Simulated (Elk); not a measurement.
# Ta2Mo3 in Elk: electrostatic potential with RPBE

Aim: the electrostatic potential of Ta2Mo3 with RPBE.

All numbers are computed with Elk 11.2.3 (patched build); they aren't measurements. Logs are shortened: lines on timing, memory, paths and dates and some standing lists are left out, and cuts for length are marked.

### 1 The cell of the first run

The cell holds a slab with vacuum, 5 atoms: a = 2.831 Å, b = 2.831 Å, c = 23.920 Å, α = 90.00°, β = 90.00°, γ = 110.71°.

### 2 Electrostatic potential, RPBE (the (0 0 1) slab of TaMo, cut from the database cell, not relaxed)

Contents of elk.in:

```
tasks
  0
  43
  33
  53

xctype
  100 117 130

rgkmax
  7.0

gmaxvr
  12.0

lmaxo
  7

nempty
  8

epspot
  1e-06

epsengy
  1e-05

maxscl
  120

stype
  3

swidth
  0.001837466

plot3d
  0 0 0
  1 0 0
  0 1 0
  0 0 1
  11 11 86

tshift
  .false.

sppath
  './'

avec
  5.35071273530 0.00000000000 0.00000000000
  -1.89203348637 5.00503107504 0.00000000000
  0.00000000000 0.00000000000 45.20220718837

atoms
  2
  'Mo.in'
  3
  0.0000000000 0.0000000000 0.3135454398   0.000 0.000 0.000
  0.0000000000 0.0000000000 0.5000000000   0.000 0.000 0.000
  0.0000000000 0.0000000000 0.6864545602   0.000 0.000 0.000
  'Ta.in'
  2
  0.5000000000 0.5000000000 0.4067727199   0.000 0.000 0.000
  0.5000000000 0.5000000000 0.5932272801   0.000 0.000 0.000

ngridk
  8 8 1
```

Contents of Mo.in:

```
 'Mo'                                       : spsymb
 'molybdenum'                               : spname
  -42.0000                                  : spzn
   174887.9214                              : spmass
  0.308607E-06    2.3800    48.6428    600    : rminsp, rmt, rmaxsp, nrmt
  15                                        : nstsp
   1   0   1   2.00000  T                   : nsp, lsp, ksp, occsp, spcore
   2   0   1   2.00000  T
   2   1   1   2.00000  T
   2   1   2   4.00000  T
   3   0   1   2.00000  T
   3   1   1   2.00000  T
   3   1   2   4.00000  T
   3   2   2   4.00000  T
   3   2   3   6.00000  T
   4   0   1   2.00000  F
   4   1   1   2.00000  F
   4   1   2   4.00000  F
   4   2   2   3.00000  F
   4   2   3   2.00000  F
   5   0   1   1.00000  F
   1                                        : apword
    0.1500   0  F                           : apwe0, apwdm, apwve
   0                                        : nlx
   6                                        : nlorb
   0   2                                    : lorbl, lorbord
    0.1500   0  F                           : lorbe0, lorbdm, lorbve
    0.1500   1  F
   1   2                                    : lorbl, lorbord
    0.1500   0  F                           : lorbe0, lorbdm, lorbve
    0.1500   1  F
   2   2                                    : lorbl, lorbord
    0.1500   0  F                           : lorbe0, lorbdm, lorbve
    0.1500   1  F
   0   2                                    : lorbl, lorbord
    0.1500   0  F                           : lorbe0, lorbdm, lorbve
   -2.3643   0  T
   1   2                                    : lorbl, lorbord
    0.1500   0  F                           : lorbe0, lorbdm, lorbve
   -1.3863   0  T
   2   2                                    : lorbl, lorbord
    0.1500   0  F                           : lorbe0, lorbdm, lorbve
   -0.1404   0  T
```

Contents of Ta.in:

```
 'Ta'                                       : spsymb
 'tantalum'                                 : spname
  -73.0000                                  : spzn
   329847.8435                              : spmass
  0.234082E-06    2.5600    44.8877    700    : rminsp, rmt, rmaxsp, nrmt
  21                                        : nstsp
   1   0   1   2.00000  T                   : nsp, lsp, ksp, occsp, spcore
   2   0   1   2.00000  T
   2   1   1   2.00000  T
   2   1   2   4.00000  T
   3   0   1   2.00000  T
   3   1   1   2.00000  T
   3   1   2   4.00000  T
   3   2   2   4.00000  T
   3   2   3   6.00000  T
   4   0   1   2.00000  T
   4   1   1   2.00000  T
   4   1   2   4.00000  T
   4   2   2   4.00000  T
   4   2   3   6.00000  T
   4   3   3   6.00000  F
   4   3   4   8.00000  F
   5   0   1   2.00000  F
   5   1   1   2.00000  F
   5   1   2   4.00000  F
   5   2   2   3.00000  F
   6   0   1   2.00000  F
   1                                        : apword
    0.1500   0  F                           : apwe0, apwdm, apwve
   0                                        : nlx
   7                                        : nlorb
   0   2                                    : lorbl, lorbord
    0.1500   0  F                           : lorbe0, lorbdm, lorbve
    0.1500   1  F
   1   2                                    : lorbl, lorbord
    0.1500   0  F                           : lorbe0, lorbdm, lorbve
    0.1500   1  F
   2   2                                    : lorbl, lorbord
    0.1500   0  F                           : lorbe0, lorbdm, lorbve
    0.1500   1  F
   3   2                                    : lorbl, lorbord
    0.1500   0  F                           : lorbe0, lorbdm, lorbve
    0.1500   1  F
   3   2                                    : lorbl, lorbord
    0.1500   0  F                           : lorbe0, lorbdm, lorbve
   -0.8655   0  T
   0   2                                    : lorbl, lorbord
    0.1500   0  F                           : lorbe0, lorbdm, lorbve
   -2.6690   0  T
   1   2                                    : lorbl, lorbord
    0.1500   0  F                           : lorbe0, lorbdm, lorbve
   -1.3498   0  T
```

Potentials or basis: APW+lo light.

Started as:

```sh
OMP_NUM_THREADS=8 elk
```

INFO.OUT:

```text
┌─────────────────────────┐
│ Elk code version 11.2.3 │
└─────────────────────────┘

All units are atomic (Hartree, Bohr, etc.)

┌─────────────────────────────────────────────────┐
│ Ground-state run starting from atomic densities │
└─────────────────────────────────────────────────┘

Lattice vectors :
   5.350712735       0.000000000       0.000000000
  -1.892033486       5.005031075       0.000000000
   0.000000000       0.000000000       45.20220719

Reciprocal lattice vectors :
   1.174270722      0.4439052415      -0.000000000
   0.000000000       1.255373885       0.000000000
   0.000000000      -0.000000000      0.1390017368

Unit cell volume      :    1210.536964
Brillouin zone volume :   0.2049092434

Muffin-tin inner radius fraction :   0.1000000000E-01

Nuclei treated as point charges

Species : 1 (Mo)
 parameters loaded from : Mo.in
 name : molybdenum
 nuclear charge    :   -42.00000000
 electronic charge :    42.00000000
 atomic mass :    174887.9214
 muffin-tin radius :    2.380000000
 number of radial points in muffin-tin :   1193
 inner part over the whole radius :   0.9887662257E-02
 number on inner part of muffin-tin    :    846
 approximate nuclear radius :   0.8334154960E-04
 number of mesh points to nuclear radius :    422
 atomic positions (lattice), magnetic fields (Cartesian) :
  1 :   0.00000000  0.00000000  0.31354544    0.00000000  0.00000000  0.00000000
  2 :   0.00000000  0.00000000  0.50000000    0.00000000  0.00000000  0.00000000
  3 :   0.00000000  0.00000000 -0.31354544    0.00000000  0.00000000  0.00000000

Species : 2 (Ta)
 parameters loaded from : Ta.in
 name : tantalum
 nuclear charge    :   -73.00000000
 electronic charge :    73.00000000
 atomic mass :    329847.8435
 muffin-tin radius :    2.560000000
 number of radial points in muffin-tin :   1393
 inner part over the whole radius :   0.9944026918E-02
 number on inner part of muffin-tin    :    997
 approximate nuclear radius :   0.1005189763E-03
 number of mesh points to nuclear radius :    522
 atomic positions (lattice), magnetic fields (Cartesian) :
  1 :   0.50000000  0.50000000  0.40677272    0.00000000  0.00000000  0.00000000
  2 :   0.50000000  0.50000000 -0.40677272    0.00000000  0.00000000  0.00000000

Total number of atoms per unit cell :    5
Total muffin-tin volume :    309.9631364
 ratio of muffin-tin to unit cell volume :   0.2560542516

Spin treatment :
 spin-unpolarised

Number of Bravais lattice symmetries :    8
Number of crystal symmetries         :    8
Crystal has inversion symmetry
[... 95 lines left out ...]
   atom 2                    :    39.58224945     (  0.1590543032E-05)
   atom 3                    :    38.78296131     (  0.1554746397E-05)
  species : 2 (Ta)
   atom 1                    :    71.89421093     (  0.8939060976E-06)
   atom 2                    :    71.89421093     (  0.8939060976E-06)
 total in muffin-tins        :    260.9365939
 total calculated charge     :    271.9987017
 total charge                :    272.0000000
 error                       :   0.1298278722E-02

┌─────────────────┐
│ Loop number : 2 │
└─────────────────┘

Energies :
 Fermi                       :     0.27312539588689E-01
 sum of occupied eigenvalues :     -26424.863683393
 electron kinetic            :      47651.104355937
 core electron kinetic       :      46215.639636064
 Coulomb                     :     -90058.389277020
 Coulomb potential           :     -72545.892300868
 nuclear-nuclear             :      16596.376870616
 electron-nuclear            :     -140816.46273679
 Madelung                    :     -53785.443126587
 xc potential                :     -1530.0757384626
 exchange                    :     -992.05653773594
 correlation                 :     -15.448755016814
 electron entropic           :    -0.11965298548620E-02
 total energy                :     -43414.791410366
[... 11 lines left out ...]
 valence                     :    96.00000000
 interstitial                :    11.10872950
 muffin-tins (core leakage)
  species : 1 (Mo)
   atom 1                    :    38.97101763     (  0.1549156639E-05)
   atom 2                    :    39.42159248     (  0.1587037918E-05)
   atom 3                    :    38.97101763     (  0.1549156639E-05)
  species : 2 (Ta)
   atom 1                    :    71.76382138     (  0.8936905473E-06)
   atom 2                    :    71.76382138     (  0.8936905473E-06)
 total in muffin-tins        :    260.8912705
 total calculated charge     :    271.9987300
 total charge                :    272.0000000
 error                       :   0.1269972819E-02

RMS change in Kohn-Sham potential (target) :   0.7220023362     (  0.1000000000E-05)
Absolute change in total energy (target)   :    1.574240072     (  0.1000000000E-04)

[... 22 loops left out; their totals and residuals stand in TOTENERGY.OUT and RMSDVS.OUT ...]

┌──────────────────┐
│ Loop number : 25 │
└──────────────────┘

Energies :
 Fermi                       :     0.12856855768316
 sum of occupied eigenvalues :     -26407.236262922
 electron kinetic            :      47681.442003357
 core electron kinetic       :      46216.622964541
 Coulomb                     :     -90075.434609092
 Coulomb potential           :     -72772.959211243
 nuclear-nuclear             :      16596.376870616
 electron-nuclear            :     -140624.12620273
 Madelung                    :     -53688.955003470
 xc potential                :     -1315.7190550356
 exchange                    :     -993.15898655753
 correlation                 :     -15.426262540023
 electron entropic           :    -0.10567566911078E-02
 total energy                :     -43402.578911589
[... 11 lines left out ...]
 valence                     :    96.00000000
 interstitial                :    10.42162519
 muffin-tins (core leakage)
  species : 1 (Mo)
   atom 1                    :    39.73860150     (  0.1443396808E-05)
   atom 2                    :    39.84122645     (  0.1456705093E-05)
   atom 3                    :    39.73860150     (  0.1443396808E-05)
  species : 2 (Ta)
   atom 1                    :    71.12997268     (  0.8250869854E-06)
   atom 2                    :    71.12997268     (  0.8250869854E-06)
 total in muffin-tins        :    261.5783748
 total calculated charge     :    271.9987769
 total charge                :    272.0000000
 error                       :   0.1223097922E-02

RMS change in Kohn-Sham potential (target) :   0.1678612124E-07 (  0.1000000000E-05)
Absolute change in total energy (target)   :   0.5385161785E-05 (  0.1000000000E-04)

Convergence targets achieved

┌──────────────────┐
│ Loop number : 26 │
└──────────────────┘

Energies :
 Fermi                       :     0.12856856040473
 sum of occupied eigenvalues :     -26407.236262345
 electron kinetic            :      47681.442002271
 core electron kinetic       :      46216.622964069
 Coulomb                     :     -90075.434609083
 Coulomb potential           :     -72772.959201111
 nuclear-nuclear             :      16596.376870616
 electron-nuclear            :     -140624.12621283
 Madelung                    :     -53688.955008528
 xc potential                :     -1315.7190635052
 exchange                    :     -993.15898655123
 correlation                 :     -15.426262539911
 electron entropic           :    -0.10567567246546E-02
 total energy                :     -43402.578912660
[... 11 lines left out ...]
 valence                     :    96.00000000
 interstitial                :    10.42162520
 muffin-tins (core leakage)
  species : 1 (Mo)
   atom 1                    :    39.73860146     (  0.1443394691E-05)
   atom 2                    :    39.84122652     (  0.1456705281E-05)
   atom 3                    :    39.73860146     (  0.1443394691E-05)
  species : 2 (Ta)
   atom 1                    :    71.12997268     (  0.8250859267E-06)
   atom 2                    :    71.12997268     (  0.8250859267E-06)
 total in muffin-tins        :    261.5783748
 total calculated charge     :    271.9987769
 total charge                :    272.0000000
 error                       :   0.1223097918E-02

┌──────────────────────────────┐
│ Self-consistent loop stopped │
└──────────────────────────────┘

Wrote STATE.OUT
```

Run time: 55 s. Hardware: 8 threads of Arm Neoverse V1, shared host; peak memory 0.51 GiB.

What came out:

```yaml
Free_energy: -1181044.3389 eV
Band_gap_on_the_k_mesh: none (metal or under the smearing width)
Work_function: 4.42 eV
Density_of_states_at_the_Fermi_level: 3.52 states/eV per cell
```

Caveat: levels beside a vacuum are less certain in this program; the basis is light, so values aren't converged. Spin-orbit coupling is left out, which matters for the levels of Ta.
